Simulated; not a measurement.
All cells below were computed with r2SCAN (plane-wave PAW, no spin polarisation, atoms fixed as given).

Problem. Rank them by the largest positive Bader charge, smallest first.
A.
KCl (500 eV, 7×7×7 mesh on the cell that ran, as a rule the primitive one, fermi-dirac 0.1 eV)
```
K Cl
1.0
     0.00000    3.17585    3.17585
     3.17585    0.00000    3.17585
     3.17585    3.17585    0.00000
K Cl
1 1
Direct
  0.00000 0.00000 0.00000
  0.50000 0.50000 0.50000
```
B.
ThIr5 (500 eV, 7×7×8 mesh on the cell that ran, as a rule the primitive one, fermi-dirac 0.0769 eV)
```
Ir Th
1.0
     5.30995    0.00000    0.00000
    -2.65498    4.59856    0.00000
     0.00000    0.00000    4.32057
Ir Th
5 1
Direct
  0.50000 0.00000 0.50000
  0.50000 0.50000 0.50000
  0.00000 0.50000 0.50000
  0.33330 0.66670 0.00000
  0.66660 0.33330 0.00000
  0.00000 0.00000 0.00000
```
C.
CaO (500 eV, 9×9×9 mesh on the cell that ran, as a rule the primitive one, fermi-dirac 0.0164 eV)
```
Ca O
1.0
     0.00000    2.43861    2.43861
     2.43861    0.00000    2.43861
     2.43861    2.43861    0.00000
Ca O
1 1
Direct
  0.00000 0.00000 0.00000
  0.50000 0.50000 0.50000
```

Solution. A (+0.86 e), C (+1.54 e), B (+2.07 e).

Origins: ThIr5, a known structure type with other elements, at an estimated volume; KCl, a known structure type with other elements, at an estimated volume; CaO, a database entry at a rescaled volume.

Timing: 3 timed runs behind this (inputs of 2 to 6 atoms) needed 15 to 59 s of wall time each, on one thread (processor not recorded). The program was a development build.
